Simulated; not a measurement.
# SiC (F-43m): projected density of states from a Python script

Aim: a projected density of states, for SiC (F-43m), run from a script.

Computed with an electronic-structure code through its Python package. Level of theory: DFT PBE, plane waves, PAW.

**The experiment to reproduce.**

From “Silicon carbide diodes for neutron detection”, 2020, arxiv:2009.14696, for a bulk crystal of SiC: band gap 2.39 eV.

How close the calculation comes is told below.

## (1) The structure

Symmetry: F-43m, No. 216, cubic system. The conventional cell has a = 4.358 Å, b = 4.358 Å, c = 4.358 Å, α = 90.00°, β = 90.00°, γ = 90.00°. Around Si (site symmetry -43m) lie 4 C at 1.89 Å. C (site symmetry -43m) is surrounded by 4 Si at 1.89 Å.

The script holds or builds the structure itself.

## (2) The code

Contents of pdos_sic.py:

```python
'''Which atoms and shells make the states of SiC.'''

from collections import Counter
import json

import dft
import numpy as np


def main() -> None:
    xtal = (
        dft.Lattice.of((0.0, 2.179, 2.179), (2.179, 0.0, 2.179), (2.179, 2.179, 0.0))
        .atom('Si', (0.0, 0.0, 0.0))
        .atom('C', (0.25, 0.25, 0.25))
    )

    calc = (
        xtal.calculation()
        .functional('pbe')
        .kpoints(7, 7, 7)
        .occupations('fixed')
        .scf(extra_bands=10)
        .density_of_states(projected=True, energy_step=0.1)
    )
    res = calc.run(events_out='events.ndjson')
    summary = res.report
    with open('events.ndjson') as stream:
        kinds = Counter(json.loads(line)['event'] for line in stream)
    print('events:', {kind: kinds[kind] for kind in ('scf_iter', 'scf_done', 'notice', 'finished')})

    dos = res.density_of_states()
    energy = np.asarray(dos.energies_ev) - dos.fermi_ev
    curves = {}
    for site in res.projected_density_of_states().sites:
        for shell in site.shells:
            weight = sum(np.sum(curve.g_bin_mean_per_ev, axis=0) for curve in shell.curves)
            name = f'{site.species} {shell.label}'
            curves[name] = curves.get(name, 0) + weight

    step = energy[1] - energy[0]
    windows = [(-10, -5), (-5, 0), (0, 4)]
    print('states by shell in windows of E - E_F (eV):', windows)
    for name, g in curves.items():
        print(f'{name:8s}', ' '.join(f'{step * g[(energy >= a) & (energy < b)].sum():8.3f}' for a, b in windows))
    filled = (energy < 0) & (energy > -10)
    for name, g in curves.items():
        if g[filled].sum() * step > 0.5:
            print(f'centre of {name}: {np.average(energy[filled], weights=g[filled]):.2f} eV')


if __name__ == '__main__':
    main()
```

## (3) What the engine is handed

The package turns the script's settings into the engine's input:

```yaml
crystal:
  lattice:
    - [0.0, 2.179, 2.179]
    - [2.179, 0.0, 2.179]
    - [2.179, 2.179, 0.0]
  atoms:
    - { symbol: Si, position: [0.0, 0.0, 0.0] }
    - { symbol: C, position: [0.25, 0.25, 0.25] }
kpoints:
  mp_grid:
    grid: [7, 7, 7]
hamiltonian:
  xc: pbe
scf:
  n_extra_bands: 10
  occupations:
    method: fixed
output:
  dos:
    de: 0.1
    projected: true
```

## (4) Running it

The run is started by

```bash
python pdos_sic.py
```

The log of the run:

```text
DeckWarning: basis.ecutwfc = 420 eV, auto-derived from the records' recommended cutoffs: set by Si (normal level)
events: {'scf_iter': 6, 'scf_done': 1, 'notice': 2, 'finished': 1}
states by shell in windows of E - E_F (eV): [(-10, -5), (-5, 0), (0, 4)]
Si 3S       0.369    0.142    0.015
Si 3P       0.348    1.108    0.198
C 2S        0.155    0.108    0.080
C 2P        0.873    2.830    0.061
centre of Si 3S: -5.93 eV
centre of Si 3P: -3.74 eV
centre of C 2P: -3.48 eV
```

(Warnings from the package without file and line.)

Wall time 1.4 s (1 thread of Arm Neoverse V1, shared host); peak memory 0.31 GiB.

Lines on the test bed's own set-up are left out of the output.

## (5) Size and end state of the run

From the engine's report, whether the script printed it or not:

```csv
item,value
SCF cycles in all,6
k-points solved,20
plane waves,411
bands,14
valence electrons,8
free energy (eV),-887.15359
Fermi level (eV),9.482
"lowest empty less highest filled level on the mesh, by band count (eV)",1.597
```

## (6) The density of states that the run wrote

From dos.tsv among the run's results, states per cell in windows of 2 eV from the Fermi level (on a coarse mesh the curve is spiky, and it ends where the bands solved end):

```csv
from,to,states
-10,-8,0.04
-8,-6,1.33
-6,-4,1.13
-4,-2,2.11
-2,0,1.38
0,2,0.01
2,4,0.42
4,6,1.49
6,8,1.97
```

## (7) Summary of results

| quantity | value |
| --- | --- |
| free energy | -887.1536 eV (-443.5768 eV/atom) |
| gap on the mesh | 1.60 eV |

**Reading.** On the mesh the gap is 1.60 eV; the true edges may lie between its points. Measured gap of SiC: 2.39 eV (quoted in “Silicon carbide diodes for neutron detection”, 2020, arxiv:2009.14696). This calculation gives 1.60 eV (-33.2 %). 2 values of this kind are on record in papers (2.39 to 2.4 eV); this one was drawn at random among those near their median. Semilocal functionals underestimate gaps, which is the main cause of such a shortfall; excitons and temperature, left out, lower measured gaps and so can't explain it. Reading the output:
- Along an axis with an odd division the mesh misses the point at one half; a gap read on a finite mesh is an upper bound on this functional's gap.
- With fixed filling the reported Fermi level is the top filled level among the k-points of the SCF.
- The crystal has a gap of about 1.60 eV on the mesh; bins of finite width blur the band edges.
- Curves are summed over the cell's atoms. Only shells that the potentials hold have channels, so projections don't add up to the total, least of all where a shell is missing (p of most metals); heights and places of peaks move with the mesh.
- The density of states is complete only as far up as bands were computed.
- A band centre counts only the states inside the window taken.
